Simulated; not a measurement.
A 3-atom cell of K2Te started from a crystallographic database, relaxed with r2SCAN. The symmetry is Fm-3m (No. 225, cubic); conventional cell a = 8.182 Å, 45.64 Å³ an atom. Around K lie 4 Te at 3.54 Å; around Te lie 8 K at 3.54 Å.

3 runs of the program on this cell differ in the functional (and in the settings that go with it). Levels are in eV from each run's valence top; v1 is the last filled band, c1 the first empty one.

Run A, mean stress 0.0 GPa (compression positive):
```tsv
point	v4	v3	v2	v1	c1	c2
Γ	-9.46	-0.04	-0.04	-0.04	3.82	6.97
X	-9.26	-0.84	-0.04	-0.04	4.76	6.15
U	-9.27	-0.64	-0.31	-0.02	5.09	6.47
L	-9.31	-0.79	0.00	0.00	5.74	6.40
W	-9.26	-0.47	-0.47	-0.07	5.11	6.97
```

Run B, mean stress +0.1 GPa (compression positive):
```tsv
point	v4	v3	v2	v1	c1	c2
Γ	-9.34	-0.04	-0.04	-0.04	3.60	6.71
X	-9.15	-0.83	-0.04	-0.04	4.55	5.91
U	-9.15	-0.64	-0.31	-0.02	4.87	6.22
L	-9.19	-0.78	0.00	0.00	5.51	6.17
W	-9.15	-0.47	-0.47	-0.07	4.90	6.72
```

Run C, mean stress -1.3 GPa (compression positive):
```tsv
point	v4	v3	v2	v1	c1	c2
Γ	-8.63	-0.05	-0.05	-0.05	1.94	4.85
X	-8.47	-0.81	-0.03	-0.03	2.98	4.12
U	-8.47	-0.62	-0.29	-0.01	3.27	4.41
L	-8.50	-0.75	0.00	0.00	3.75	4.47
W	-8.47	-0.45	-0.45	-0.05	3.29	4.87
```

**Question.** Match the runs to LDA, DDH-PBE0, PBE0.

**Answer.** A is DDH-PBE0, B is PBE0, C is LDA. In order of the gap: LDA 1.94, PBE0 3.60, DDH-PBE0 3.82 eV.

Calculated for a static, non-magnetic cell.

Spin-orbit coupling is left out, which matters wherever the heavy atoms make up the band edges.

The program warns that its thresholds are loose for a hybrid's stress.

The meshes of the hybrids are coarse, so their gaps aren't converged to the digits shown.

Time and hardware: 7 timed runs behind this (inputs of 3 atoms) needed 1.5 to 62 s of wall time each (median 13 s), on 2 threads of Intel Xeon Platinum 8488C (Sapphire Rapids). Among them: LDA single point, 1.5 s; PBE band structure, 3.2 s; PBE relaxation, 5.1 s; r2SCAN relaxation, 13 s; PBE0 single point, 51 s. Each time covers all that its run computed. The hosts were shared, so the times are rough. The program was a development build.
